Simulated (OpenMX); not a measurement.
CsH under changes of volume

One of the cells (33.049 Å³/atom); the others are scaled copies at fixed shape and fractional positions:

```
Cs H
1.0
     0.00000    3.20911    3.20911
     3.20911    0.00000    3.20911
     3.20911    3.20911    0.00000
Cs H
1 1
Direct
  0.00000 0.00000 0.00000
  0.50000 0.50000 0.50000
```

```yaml
Program: OpenMX 3.8.5
Functional: PBE
Potentials_or_basis: OpenMX 2013 PBE set, Cs12.0-s3p2d2, H6.0-s2p1, fixed grid of 40 × 40 × 40 points
k_mesh: 7 × 7 × 7
Occupations: fermi-dirac, width 0.05 eV
Spin: no spin polarisation
```

```csv
volume (Å³/atom),energy over the lowest point (meV/atom),gap on the mesh (eV)
30.457,18.93,2.42
31.105,?,?
31.753,8.96,2.47
33.049,2.67,2.51
33.697,0.95,2.53
34.345,0.00,2.54
```

Question: What does the run at 31.105 Å³/atom give?

Answer: Energy over the lowest point 13.42 meV/atom; gap on the mesh 2.44 eV.

Worked out: A Birch-Murnaghan fit of order 3 (a polynomial in V^(-2/3)) to the other rows has its minimum at 34.72 Å³/atom, just outside them, with B0 = V·E''(V) = 10.9 GPa (rough, since the energies scatter). It gives 13.47 meV/atom at 31.105 Å³/atom, against the run's 13.42. A straight line through the other rows of the gap, of slope 1.02 eV per unit of ln V (its deformation potential), gives 2.45 eV, against the run's 2.44.

Energies are extrapolated to zero smearing.

Caveats: spin-orbit coupling is left out, which moves the levels of the heavy elements; an odd mesh through Γ misses points on the zone boundary, where band edges often lie; the basis of atomic orbitals isn't converged, which shifts pressures, moduli and gaps.

Time and hardware: 6 timed runs behind this (PBE single point; inputs of 2 atoms) took 87 s to 1.9 min of wall time each (median 1.7 min), on one thread of Arm Neoverse V2. Launch command: `openmx CsH.dat -nt 1 > CsH.std`. The hosts were shared with other jobs.
